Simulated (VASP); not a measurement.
# HgS (Metacinnabar) (F-43m) in VASP: further runs

Runs on HgS (Metacinnabar). Level: PBEsol. Tasks: single point, relaxation of cell and atoms.

All numbers are computed with VASP 6.6.1; they aren't measurements. Logs are shortened: lines on timing, memory, paths and dates and some standing lists are left out, and cuts for length are marked.

### 1 The cell of the first run

It takes space group F-43m (No. 216, cubic). The conventional cell has a = 5.877 Å, b = 5.877 Å, c = 5.877 Å, α = 90.00°, β = 90.00°, γ = 90.00°. Hg (site symmetry -43m) has 4 S at 2.54 Å within 3.4 Å. Within 3.4 Å of S (site symmetry -43m) lie 4 Hg at 2.54 Å.

### 2 Single point, PBEsol

Contents of INCAR:

```
SYSTEM = HgS
ALGO = Normal
EDIFF = 1E-6
ENCUT = 500
GGA = PS
GGA_COMPAT = .FALSE.
ISIF = 2
ISMEAR = 0
LASPH = .TRUE.
LCHARG = .TRUE.
LELF = .TRUE.
LREAL = .FALSE.
LVHAR = .TRUE.
LWAVE = .FALSE.
NBANDS = 16
NELM = 120
PREC = Accurate
SIGMA = 0.1
```

Contents of KPOINTS:

```
k-points
0
G
  10 10 10
  0 0 0
```

Contents of POSCAR:

```
HgS
1.0
    0.0000000000      2.9382512265      2.9382512265
    2.9382512265      0.0000000000      2.9382512265
    2.9382512265      2.9382512265      0.0000000000
Hg S
1 1
Direct
    0.0000000000      0.0000000000      0.0000000000
    0.2500000000      0.2500000000      0.2500000000
```

Potentials or basis: VASP PAW PBE potentials, release 64 (Hg, S).

Started as:

```bash
cat potpaw_PBE.64/Hg/POTCAR potpaw_PBE.64/S/POTCAR > POTCAR
mpirun -np 1 vasp_std > vasp.out
```

OUTCAR:

```text
SYSTEM = HgS
   EDIFF = 1E-6
   ENCUT = 500
   GGA = PS
   ISIF = 2
   ISMEAR = 0
   LASPH = .TRUE.
   LREAL = .FALSE.
   NELM = 120
   PREC = Accurate

 ion  position               nearest neighbor table
   1  0.000  0.000  0.000-   2 2.54   2 2.54   2 2.54   2 2.54
   2  0.250  0.250  0.250-   1 2.54   1 2.54   1 2.54   1 2.54

  LATTYP: Found a face centered cubic cell.
 ALAT       =     5.8765024530

  Lattice vectors:

 A1 = (   0.0000000000,   2.9382512265,   2.9382512265)
 A2 = (   2.9382512265,   0.0000000000,   2.9382512265)
 A3 = (   2.9382512265,   2.9382512265,   0.0000000000)

Analysis of symmetry for initial positions (statically):
=====================================================================
 Subroutine PRICEL returns:
 Original cell was already a primitive cell.

 Routine SETGRP: Setting up the symmetry group for a
 face centered cubic supercell.

 Subroutine GETGRP returns: Found 24 space group operations
 (whereof 24 operations were pure point group operations)
 out of a pool of 48 trial point group operations.

The static configuration has the point symmetry T_d .

Analysis of symmetry for dynamics (positions and initial velocities):
=====================================================================
 Subroutine PRICEL returns:
 Original cell was already a primitive cell.

 Routine SETGRP: Setting up the symmetry group for a
 face centered cubic supercell.

 Subroutine GETGRP returns: Found 24 space group operations
 (whereof 24 operations were pure point group operations)
 out of a pool of 48 trial point group operations.

The dynamic configuration has the point symmetry T_d .

 Subroutine INISYM returns: Found 24 space group operations
 (whereof 24 operations are pure point group operations),
 and found     1 'primitive' translations

----------------------------------------------------------------------------------------

                                     Primitive cell

  volume of cell :      50.7337

  direct lattice vectors                    reciprocal lattice vectors
     0.000000000  2.938251226  2.938251226    -0.170169247  0.170169247  0.170169247
     2.938251226  0.000000000  2.938251226     0.170169247 -0.170169247  0.170169247
     2.938251226  2.938251226  0.000000000     0.170169247  0.170169247 -0.170169247

  length of vectors
     4.155314734  4.155314734  4.155314734     0.294741782  0.294741782  0.294741782

  position of ions in fractional coordinates (direct lattice)
     0.000000000  0.000000000  0.000000000
     0.250000000  0.250000000  0.250000000

  ion indices of the primitive-cell ions
   primitive index   ion index
                 1           1
                 2           2

----------------------------------------------------------------------------------------

 KPOINTS: k-points

Automatic generation of k-mesh.
 Grid dimensions read from file:
 generate k-points for:   10   10   10

 Generating k-lattice:

  Cartesian coordinates                     Fractional coordinates (reciprocal lattice)
    -0.017016925  0.017016925  0.017016925     0.100000000  0.000000000  0.000000000
     0.017016925 -0.017016925  0.017016925     0.000000000  0.100000000  0.000000000
     0.017016925  0.017016925 -0.017016925     0.000000000  0.000000000  0.100000000

  Length of vectors
     0.029474178  0.029474178  0.029474178

  Shift w.r.t. Gamma in fractional coordinates (k-lattice)
     0.000000000  0.000000000  0.000000000

 Subroutine IBZKPT returns following result:
 ===========================================

 Found     47 irreducible k-points:

 Following reciprocal coordinates:
            Coordinates               Weight
  0.000000  0.000000  0.000000      1.000000
  0.100000  0.000000  0.000000      8.000000
  0.200000  0.000000  0.000000      8.000000
  0.300000  0.000000  0.000000      8.000000
  0.400000  0.000000  0.000000      8.000000
  0.500000  0.000000  0.000000      4.000000
[... 16 lines left out ...]
  0.300000  0.300000  0.000000      6.000000
  0.400000  0.300000  0.000000     24.000000
 [... further k-points ...]
   k-points           NKPTS =     47   k-points in BZ     NKDIM =     47   number of bands    NBANDS=     16
   number of dos      NEDOS =    301   number of ions     NIONS =      2
   total plane-waves  NPLWV =  27000
   dimension x,y,z NGX =    30 NGY =   30 NGZ =   30
   dimension x,y,z NGXF=    60 NGYF=   60 NGZF=   60
   ions per type =               1   1
   NGX,Y,Z   is equivalent  to a cutoff of  12.00, 12.00, 12.00 a.u.
   NGXF,Y,Z  is equivalent  to a cutoff of  24.00, 24.00, 24.00 a.u.
 SYSTEM =  HgS
   PREC   = accura    normal or accurate (medium, high low for compatibility)
   ISTART =      0    job   : 0-new  1-cont  2-samecut
   ICHARG =      2    charge: 1-file 2-atom 10-const
   ISPIN  =      1    spin polarized calculation?
   LNONCOLLINEAR =      F non collinear calculations
   LSORBIT =      F    spin-orbit coupling
   LASPH  =      T    aspherical Exc in radial PAW
   ENCUT  =  500.0 eV  36.75 Ry    6.06 a.u.   7.58  7.58  7.58*2*pi/ulx,y,z
   NELM   =    120;   NELMIN=  2; NELMDL= -5     # of ELM steps
   EDIFF  = 0.1E-05   stopping-criterion for ELM
   LREAL  =      F    real-space projection
   EDIFFG = 0.1E-04   stopping-criterion for IOM
   NSW    =      0    number of steps for IOM
   IBRION =     -1    ionic relax: 0-MD 1-quasi-New 2-CG
   NFREE  =      0    steps in history (QN), initial steepest desc. (CG)
   ISIF   =      2    stress and relaxation
   ISYM   =      2    0-nonsym 1-usesym 2-fastsym
   POTIM  = 0.5000    time-step for ionic-motion
   TEBEG  =    0.0;   TEEND  =   0.0 temperature during run
   PSTRESS=    0.0 pullay stress
   NELECT =      18.0000    total number of electrons
   NUPDOWN=      -1.0000    fix difference up-down
   EMIN   =  10.00;   EMAX   =-10.00  energy-range for DOS
   EFERMI =   0.00;   METHOD = LEGACY
   ISMEAR =     0;   SIGMA  =   0.10  broadening in eV -4-tet -1-fermi 0-gaus
   EFERMI_NEDOS =   21; number of points for ismear=-14 and -15
   IALGO  =     38    algorithm
   IMIX   =      4    mixing-type and parameters
     AMIX     =   0.40;   BMIX     =  1.00
     AMIX_MAG =   1.60;   BMIX_MAG =  1.00
  volume/ion in A,a.u.               =      25.37       171.18
  Fermi-wavevector in a.u.,A,eV,Ry     =   1.158955  2.190108 18.275042  1.343178
  Thomas-Fermi vector in A             =   2.295553
   LORBIT       =      0    0 simple, 1 ext, 2 COOP (PROOUT), +10 PAW based schemes
   GGA     = PS    functional components
   LHFCALC =     F    Hartree Fock is set to
   AEXX    =    0.0000 exact exchange contribution
   IVDW    =     0    specifies the selected vdW correction
   LEPSILON=     F    determine dielectric tensor
   LRPA    =     F    only Hartree local field effects (RPA)
 non-spin polarized calculation
 Gauss-broadening in eV      SIGMA  =   0.10
  energy-cutoff  :      500.00
  volume of cell :       50.73
 maximum number of plane-waves:      1308
   NGX = 15   NGY = 15   NGZ = 15

 number of electron      17.9999999 magnetization

 Free energy of the ion-electron system (eV)
  ---------------------------------------------------
  ext. energy  EPLUGINS =         0.00000000
  ---------------------------------------------------
  free energy    TOTEN  =        -5.27787240 eV

  energy without entropy =       -5.27763458  energy(sigma->0) =       -5.27775349

 E-fermi :   1.9501     XC(G=0):  -9.4560

 val. band max:        1.8987013538   @ k =   0.0000   0.0000   0.0000
 cond. band min:       2.4673735796   @ k =   0.1000   0.0000   0.0000
 fundamental gap:      0.5686722259
 Fermi energy:         1.9500574576

 k-point     1 :       0.0000    0.0000    0.0000
  band No.  band energies     occupation
      1     -11.3063      2.00000
      2      -5.1494      2.00000
      3      -5.1494      2.00000
      4      -5.1494      2.00000
      5      -4.2537      2.00000
      6      -4.2537      2.00000
[... 8 lines left out ...]
     15      13.4344      0.00000
     16      13.4344      0.00000

 k-point     2 :       0.1000    0.0000    0.0000
  band No.  band energies     occupation
      1     -11.2571      2.00000
      2      -5.1354      2.00000
      3      -5.1255      2.00000
      4      -5.1255      2.00000
      5      -4.2559      2.00000
      6      -4.2559      2.00000
[... 8 lines left out ...]
     15      12.9340      0.00000
     16      12.9340      0.00000

 k-point     3 :       0.2000    0.0000    0.0000
  band No.  band energies     occupation
      1     -11.1257      2.00000
      2      -5.0660      2.00000
      3      -5.0660      2.00000
      4      -5.0626      2.00000
      5      -4.2547      2.00000
      6      -4.2547      2.00000
[... 8 lines left out ...]
     15      12.4863      0.00000
     16      12.6179      0.00000

 k-point     4 :       0.3000    0.0000    0.0000
  band No.  band energies     occupation
      1     -10.9584      2.00000
      2      -5.0019      2.00000
      3      -5.0019      2.00000
      4      -4.8557      2.00000
      5      -4.2359      2.00000
      6      -4.2359      2.00000
[... 8 lines left out ...]
     15      12.6298      0.00000
     16      12.6298      0.00000
[... 324 lines left out ...]
 k-point    22 :      -0.2000    0.2000    0.0000
  band No.  band energies     occupation
      1     -10.9009      2.00000
      2      -4.9619      2.00000
      3      -4.9580      2.00000
      4      -4.8341      2.00000
      5      -4.2929      2.00000
      6      -4.1748      2.00000
[... 8 lines left out ...]
     15      13.5589      0.00000
     16      14.6330      0.00000

 k-point    23 :       0.3000    0.3000    0.0000
  band No.  band energies     occupation
      1     -10.8418      2.00000
      2      -5.1088      2.00000
      3      -4.7877      2.00000
      4      -4.7877      2.00000
      5      -4.3125      2.00000
      6      -4.1523      2.00000
[... 8 lines left out ...]
     15      13.4562      0.00000
     16      16.1922      0.00000

 k-point    24 :       0.4000    0.3000    0.0000
  band No.  band energies     occupation
      1     -10.7316      2.00000
      2      -5.0378      2.00000
      3      -4.7077      2.00000
      4      -4.6887      2.00000
      5      -4.2066      2.00000
      6      -4.1354      2.00000
[... 8 lines left out ...]
     15      13.6572      0.00000
     16      16.0538      0.00000

 [... further k-points ...]
[... 5 lines left out ...]
  --------------------------------------------------------------------------------------
  -------------------------------------------------------------------------------------
  Total        0.1093633      0.1093633      0.1093633      0.0000000     -0.0000000      0.0000000
  in kB        3.4537064      3.4537064      3.4537064      0.0000000     -0.0000000      0.0000000
  external PRESSURE =       3.4537064 kB  Pullay stress =       0.0000000 kB

 VOLUME and BASIS-vectors are now :
 -----------------------------------------------------------------------------
  energy-cutoff  :      500.00
  volume of cell :       50.73
      direct lattice vectors                 reciprocal lattice vectors
     0.000000000  2.938251226  2.938251226    -0.170169247  0.170169247  0.170169247
     2.938251226  0.000000000  2.938251226     0.170169247 -0.170169247  0.170169247
     2.938251226  2.938251226  0.000000000     0.170169247  0.170169247 -0.170169247

 POSITION                                       TOTAL-FORCE (eV/Angst)
 -----------------------------------------------------------------------------------
      0.00000      0.00000      0.00000        -0.000000     -0.000000     -0.000000
      1.46913      1.46913      1.46913         0.000000      0.000000      0.000000
 -----------------------------------------------------------------------------------
    total drift:                                0.000000      0.000000      0.000000

  FREE ENERGIE OF THE ION-ELECTRON SYSTEM (eV)
  ---------------------------------------------------
  free  energy   TOTEN  =        -5.2778723970 eV

  energy  without entropy=       -5.2776345845  energy(sigma->0) =       -5.27775349
```

Run time: 34 s. Hardware: 1 thread of Intel Xeon 6975P-C (Granite Rapids), shared host; peak memory 0.18 GiB.

What came out:

```yaml
Free_energy: -5.2779 eV
Pressure: 0.3 GPa
Band_gap_on_the_k_mesh: zero (filled and empty bands touch)
```

Caveat: the PAW data sets were made with another functional, which shifts forces and pressure a little; spin-orbit coupling is left out, which moves the levels of the heavy elements.

### 3 Relaxation of cell and atoms, PBEsol

This run uses another cell than the first one, of 25.05 Å³/atom, 0.987 times its volume.

Contents of INCAR:

```
SYSTEM = HgS
ALGO = Normal
EDIFF = 1E-7
EDIFFG = -0.005
ENCUT = 500
GGA = PS
GGA_COMPAT = .FALSE.
IBRION = 2
ISIF = 3
ISMEAR = 0
LASPH = .TRUE.
LCHARG = .FALSE.
LREAL = .FALSE.
LWAVE = .FALSE.
NELM = 120
NELMIN = 4
NSW = 80
PREC = Accurate
SIGMA = 0.1
```

KPOINTS is that of step 2.

Contents of POSCAR:

```
HgS
1.0
    0.0000000000      2.9258500000      2.9258500000
    2.9258500000      0.0000000000      2.9258500000
    2.9258500000      2.9258500000      0.0000000000
Hg S
1 1
Direct
    0.0000000000      0.0000000000      0.0000000000
    0.2500000000      0.2500000000      0.2500000000
```

Potentials or basis: VASP PAW PBE potentials, release 64 (Hg, S).

Started as:

```bash
cat potpaw_PBE.64/Hg/POTCAR potpaw_PBE.64/S/POTCAR > POTCAR
mpirun -np 1 vasp_std > vasp.out
```

Run time: 69 s. Hardware: 1 thread of Intel Xeon 6975P-C (Granite Rapids), shared host; peak memory 0.19 GiB.

Results (log left out):

```yaml
Free_energy: -5.2779 eV
Relaxed_volume: 25.51 Å³/atom
Relaxed_cell: a = 4.163 Å, b = 4.163 Å, c = 4.163 Å, α = 60.00°, β = 60.00°, γ = 60.00°
Space_group_after_relaxing_to_0.05_Å: F-43m (No. 216)
Energy_gained_by_relaxing: 1.7 meV/atom
Ionic_steps: 3
Pressure_after_relaxing: 0.0 GPa
Band_gap_on_the_k_mesh: zero (filled and empty bands touch)
```

Step by step:
| step | energy change (eV) | largest force (eV/Å) | pressure (GPa) | volume (Å³) |
| --- | --- | --- | --- | --- |
| 1 | 0.0000 | 0.0000 | 1.15 | 50.09 |
| 2 | -0.0028 | 0.0000 | -0.44 | 51.41 |
| 3 | -0.0033 | 0.0000 | 0.00 | 51.03 |

Final structure:
```
Hg S
1.0
     0.00000    2.94389    2.94389
     2.94389    0.00000    2.94389
     2.94389    2.94389    0.00000
Hg S
1 1
Direct
  0.00000 0.00000 0.00000
  0.25000 0.25000 0.25000
```

Levels at points of the mesh, in eV from the Fermi level:
```
           k point  band 6  band 7  band 8  band 9  band 10  band 11  band 12  band 13
(0.00, 0.00, 0.00)   -6.18   -0.63   -0.05   -0.05    -0.05     5.91     5.91     5.91
(0.50, 0.00, 0.00)   -5.79   -5.52   -1.01   -1.01     1.45     6.63     6.63     6.72
(0.50, 0.50, 0.00)   -5.77   -4.89   -2.34   -2.34     3.08     3.26     8.31    10.03
```

Caveat: the PAW data sets were made with another functional, which shifts forces and pressure a little; spin-orbit coupling is left out, which moves the levels of the heavy elements. Zero-point motion and thermal expansion aren't in these numbers.
